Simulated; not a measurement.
Relativistic treatment of MgRh

```
Mg Rh
1.0
     3.08685    0.00000    0.00000
     0.00000    3.08685    0.00000
     0.00000    0.00000    3.08685
Mg Rh
1 1
Cartesian
  0.0000 0.0000 0.0000
  1.5434 1.5434 1.5434
```

Atoms are numbered in the order listed.

The cell is the one relaxed in the Materials Project (mp-1172), not relaxed further here; entries there can be hypothetical.

Spin polarisation is left out, and whether a magnetic state lies lower isn't shown here.

One fixed cell is solved with r²SCAN by LAPW (all electrons) under different relativistic treatments. Pressure is positive in compression.

Numerical set-up: a Γ-centred 12×12×12 k mesh, Fermi–Dirac smearing of 0.05 eV, basis error target 0.25 meV/atom, no spin polarisation.

| setting | P (GPa) |
| --- | --- |
| scalar-relativistic | 0.37 |
| non-relativistic | ? |
| scalar-relativistic, point nuclei | 0.36 |
| scalar-relativistic, inner shells corrected to Dirac | 0.37 |

Q: What belongs in the row "non-relativistic", column "P (GPa)"?

A: 3.56.

Time and hardware: 4 timed runs behind this (inputs of 2 atoms) took 27 to 32 s of wall time each, on one thread of Arm Neoverse V1 (where recorded). Some hosts were shared with other jobs. The program was a development build.
